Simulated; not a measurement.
Bulk crystal (ScAs) after relaxation:

```
CELL_PARAMETERS angstrom
0.00000 2.67739 2.67739
2.67739 0.00000 2.67739
2.67739 2.67739 0.00000
ATOMIC_POSITIONS crystal
Sc 0.00000 0.00000 0.00000
As 0.50000 0.50000 0.50000
```

Miller indices refer to the conventional cell of Fm-3m (No. 225), a = 5.355 Å, b = 5.355 Å, c = 5.355 Å, α = 90.00°, β = 90.00°, γ = 90.00°.

The (100) slab of 5 planes, 10.7 Å thick with 15 Å of vacuum as cut; outer planes ScAs (top) and ScAs (bottom).

The calculation used an electronic-structure code, DFT LDA, scalar-relativistic, plane waves, PAW. Settings: cutoff 420 eV, Γ-centred mesh 9×9×1 on the computed 10-atom cell, Gaussian smearing of 0.10 eV; no spin polarisation. The cell repeats along c with a dipole correction in the vacuum.

With the atoms at the bulk's places:

```yaml
Surface_energy_mean_of_both_faces: 0.96 J/m²
Work_function: 4.11 eV
```

Problem. What changes when all atoms relax within this surface cell and its symmetry?

Solution. The energy falls by 0.074 J/m² a face, and the largest move is 0.10 Å.

```json
{"Surface energy (mean of both faces)": "0.88 J/m²", "Work function": "4.53 eV"}
```

| plane (bottom to top) | atoms | spacing to next, bulk (Å) | relaxed (Å) | change (%) | rumpling (Å) |
| --- | --- | --- | --- | --- | --- |
| 1 | ScAs | 2.677 | 2.678 | 0.0 | 0.187 |
| 2 | ScAs | 2.677 | 2.675 | -0.1 | 0.021 |
| 3 | ScAs | 2.677 | 2.675 | -0.1 | 0.000 |
| 4 | ScAs | 2.677 | 2.678 | 0.0 | 0.021 |
| 5 | ScAs |  |  |  | 0.187 |

Wall time of the runs, where recorded: LDA single point (2 runs, 2 to 10 atoms), 3.1 to 17 s each on 4 threads of Intel Xeon at 2.7 GHz; LDA cell relaxation (2 atoms), 23 s on 4 threads of Intel Xeon at 2.5 GHz (Skylake/Cascade Lake); LDA relaxation (10 atoms), 71 s on 4 threads of Intel Xeon at 2.7 GHz. Each time covers all that its run computed. The hosts were shared, and the program was a development build.
